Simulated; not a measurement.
LiC: settings compared

The input file (plane waves):

```yaml
crystal:
  lattice:
    - [-1.852095, 2.450121, 2.756031]
    - [3.70419, 0.0, 0.0]
    - [1.852095, 2.450121, -2.756031]
  atoms:
    - { symbol: C, position: [0.1269, 0.0, 0.1269] }
    - { symbol: C, position: [0.8731, 0.0, 0.8731] }
    - { symbol: Li, position: [0.736, 0.236, 0.264] }
    - { symbol: Li, position: [0.264, 0.764, 0.736] }
  symmetry: { tolerance: 0.0003 }
kpoints:
  mp_grid: { grid: [6, 6, 6], shift: [0, 0, 0] }
magnetization:
  spin_polarized: false
scf:
  occupations: { method: fermi_dirac }
hamiltonian:
  pseudopotentials: { kind: paw }
  xc: pbe
basis:
  ecutwfc: 420
output:
  forces: true
  stress: true
  eigenvalues: true
```

Run with:

```bash
dft run input.yaml --threads 1 --pin off --max-ram 2560MiB --backend cpu --events-out ev --progress --plain --runs-dir out
```

Origin of the cell: a database entry, scaled a little.

The smearing width isn't typed, so it takes its default of 0.1 eV.

Output of this run (shortened):

```
Pseudopotentials: kind: paw
Pseudopotential: C, paw, valence charge 4, recommended cutoff 420 eV (normal), C.paw
Pseudopotential: Li, paw, valence charge 3, recommended cutoff 420 eV (normal), Li.paw
Functional definition: PBE
  exchange = pbe_x(kappa = kappa, mu = beta*pi^2/3)
  correlation = pbe_c(beta = beta)
Crystal: 4 atoms, lattice volume = 50.026 Å³
Basis set: ecut = 420 eV, 963 PW (Γ), exchange–correlation on 60×50×60 points (8 copies of the dense FFT grid, shifted against one another)
Bands: 11, of which v1, the nominal top of the filled ones, is band 7 counted from 1 (6 counted from 0)
Symmetry: 8 space group operations
Space group: Immm (ITA 71), of the structure as read, at distance tolerance 1.1e-3 Å
k-points: 46 of 216
[… 4 lines left out …]
Initial density: superposition of atomic densities (neutral atoms: chi_scale 0, normalization atom), corrected by the library's trained network
Functional: x = pbe(κ = 0.804, μ = 0.219515), c = pbe(β = 0.066725)
SCF iter   1: F=—  HF=-911.222251 eV  Δρ=1.17e-3  dr2=2.75e-4
SCF iter   2: F=—  HF=-911.225132 eV  Δρ=6.01e-4  dr2=6.88e-5
SCF iter   3: F=—  HF=-911.226140 eV  Δρ=1.72e-4  dr2=2.21e-5
SCF iter   4: F=—  HF=-911.226138 eV  Δρ=3.28e-5  dr2=2.24e-7
SCF iter   5: F=-911.226139 eV  HF=-911.226139 eV  Δρ=7.22e-6  dr2=1.30e-8
SCF iter   6: F=-911.226139 eV  HF=-911.226139 eV  Δρ=2.39e-6  dr2=1.13e-9
SCF 1 converged in 6 iterations: F = -911.226139 eV  dr2 = 1.13e-9
SCF converged after 6 iterations
Free energy (F): -911.226139 eV
Harris-Foulkes:  -911.226139 eV  (|F-HF|=6.15e-11)
Internal energy: -911.226139 eV  (E = F + TS)
E sigma→0 (E₀):  -911.226139 eV
Fermi energy:    2.569305 eV
--- Per-component energies (eV) ---
  E_band       = -200.395148
  E_kinetic    = 217.172599
  E_local      = -550.420849  (includes V_loc(G=0)·N_el)
  E_nonlocal   = -9.940818
  E_hartree    = 162.743729
  E_xc         = -116.257919
  E_vxc        = -144.682551  (∫ρ·V_xc dr)
  E_paw        = -239.941863  (= ΣΔE_a)
  E_vpaw       = -38.010791  (= ΣTr[D̂ρ^β])
  E_aug_tail   = 0.000058  (compensation charges beyond the density's cutoff)
  E_ewald      = -374.581076
  E_smearing   = -0.000000  (= −TS)
  Σ components = -911.226139   (vs F -911.226139, Δ=0.00e0)
--- Forces (eV/Å), atoms counted from 1 ---
  atom   1  C      0.000000     1.328092     0.000000
  atom   2  C      0.000000    -1.328092     0.000000
  atom   3  Li     0.000000     0.000000     0.016799
  atom   4  Li     0.000000     0.000000    -0.016799
  max |Σ_I F_I| component: 0.00e0 eV/Å
--- Stress (GPa, compression-positive) ---
       -1.880711       0.000000       0.000000
        0.000000       2.339166       0.000000
        0.000000       0.000000      -2.495291
  P = ⅓ Tr σ = -0.6789 GPa (-6.789 kbar)
```

The same input was run again with these changes:

1. `basis.ecutwfc` 420 → "350 eV"
2. `scf.convergence.dr2_threshold` default → 1.0e-05; `hamiltonian.pseudopotentials` { kind: paw } → { kind: nc, accuracy: standard }; `crystal.symmetry` { tolerance: 0.0003 } → { detect: false }
3. `scf.initial_density.chi_scale` default → 0.1
4. `scf.algorithm` default → direct_min; `kpoints.mp_grid.shift` [0, 0, 0] → [0.5, 0.5, 0.5]

```tsv
run	end	SCF iterations	P (GPa)	max force component (eV/Å)	gap on mesh (eV)	moment (μB)	ΔE(σ→0) (meV/atom)
base	converged	6	-0.68	1.328	3.53	–	0
1	converged	6	-0.60	1.399	3.52	–	15.06
2	converged	6	2.29	3.042	3.51	–	–
3	converged	7	-0.68	1.328	3.53	–	0.00
4	converged	4	-0.68	1.328	3.63	–	0.00
```

Energies are compared only where functional, datasets, charge and starting cell are the same.

Not properties of the system: run 1 (too coarse or loose: `basis.ecutwfc` = "350 eV"), run 2 (too coarse or loose: `scf.convergence.dr2_threshold` = 1.0e-05).

Run 1: the cutoff lies below the datasets' advice.
Run 2: the SCF threshold is loose for forces; the cutoff lies below the datasets' advice.
Run 4: the k mesh keeps only part of the crystal's symmetry.

Time of the base run: 1.5 s on 1 thread of Arm Neoverse V2, with other jobs on the host, peak memory 0.3 GiB, from the program's own first density.
